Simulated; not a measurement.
## Run times of several calculations on BN with Mn replacing B

BN with Mn replacing B, neutral cell. Cell: 54 atoms, space group F-43m, a = 7.692 Å, b = 7.692 Å, c = 7.692 Å, α = 60.00°, β = 60.00°, γ = 60.00°.

All runs are DFT with the program on 1 thread of Arm Neoverse V2 (aarch64; 8 cores open to the job, memory cap 3.0 GiB, no GPU), a shared host.

(1) Rank the runs by wall time, shortest first.
A. single point at relaxed positions, PBE+U, collinear spin, 420 eV, 3×3×3 k-points, smearing 0.01 eV
B. relaxation of the ions, PBE, collinear spin, 420 eV, 3×3×3 k-points, smearing 0.01 eV
C. single point at relaxed positions, r2SCAN, collinear spin, 500 eV, 3×3×3 k-points, smearing 0.01 eV
D. single point, PBE, collinear spin, 420 eV, 3×3×3 k-points, smearing 0.01 eV

Results:

(1) D (2 min, 0.96 GiB), C (3.4 min, 1.7 GiB), B (5.6 min, 1.2 GiB), A (14 min, 2.1 GiB).
